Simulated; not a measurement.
What moves the field gradients of Th₃P₄?

Cell of run 1: a COD entry, taken as it stands.

```cif
data_Th3P4
_symmetry_space_group_name_H-M 'I-43d'
_symmetry_Int_Tables_number 220
_cell_length_a 8.6000
_cell_length_b 8.6000
_cell_length_c 8.6000
_cell_angle_alpha 90.000
_cell_angle_beta 90.000
_cell_angle_gamma 90.000
loop_
_atom_site_label
_atom_site_type_symbol
_atom_site_symmetry_multiplicity
_atom_site_Wyckoff_symbol
_atom_site_fract_x
_atom_site_fract_y
_atom_site_fract_z
Th Th 12 a 0.3750 0.0000 0.2500
P P 16 c 0.0830 0.0830 0.0830
```

One atom of each set is listed; the run and its k-mesh use a cell of 14 atoms with edges of 7.45, 7.45, 7.45 Å.

Relaxed positions (PBE, cell held):

Th (0.3750, 0.0000, 0.2500)
P (0.0793, 0.0793, 0.0793)

All runs are DFT with the program (plane waves and PAW, scalar-relativistic unless spin–orbit coupling is named, Γ-centred meshes, Fermi–Dirac smearing where given) in this cell.

Run 1: PBE, atoms as given; 420 eV, 5×5×5 k-points, smearing 0.02 eV.
Run 2: PBE, atoms relaxed; 420 eV, 5×5×5 k-points, smearing 0.02 eV.
Run 3: r2SCAN, at the relaxed atoms; 500 eV, 5×5×5 k-points, smearing 0.02 eV.
Run 4: PBE with spin–orbit coupling, at the relaxed atoms; 420 eV, 5×5×5 k-points, smearing 0.02 eV.
Run 5: PBE, gradients read without the response of the cores, at the relaxed atoms; 420 eV, 5×5×5 k-points, smearing 0.02 eV.

```tsv
run	Th V_zz (η)	P V_zz (η)
1	-5.09 (0.00)	-0.74 (0.00)
2	?	?
3	0.74 (0.00)	-0.54 (0.00)
4	1.47 (0.00)	-0.60 (0.00)
5	1.17 (0.00)	-0.59 (0.00)
```

V_zz in 10²¹ V/m².

(1) Estimate the row of run 2.

## Answers

(1) Th: 1.00 (0.00); P: -0.60 (0.00). It lies nearest to run 5, from whose tensors on these sites it differs by 0.17 at most (largest principal value of the difference, on Th). Taken one at a time, the positions of the atoms (as given or relaxed) move the tensors on these sites by up to 6.09 (largest principal value of the change, on Th), spin–orbit coupling by 0.47 (Th), the functional (r2SCAN with its higher cutoff) by 0.26 (Th), the response of the cores by 0.17 (Th).

In runs 1, 2, 3, 4, 5 the gap is small for the k-mesh or the smearing, and small gradients can still move by 0.1 × 10²¹ V/m² or more. In run 1 the atoms aren't at the calculated equilibrium (largest force 0.32 eV/Å).

Timing: 5 timed runs behind this (inputs of 14 atoms) needed 16 s to 2.9 min of wall time each (median 36 s), on one thread of Intel Xeon 6975P-C (Granite Rapids). Launch command: `dft run input.yaml --threads 1 --pin off --max-ram 3072MiB --backend cpu --events-out ev --progress --plain --runs-dir out`. The hosts were shared, and the program was a development build.
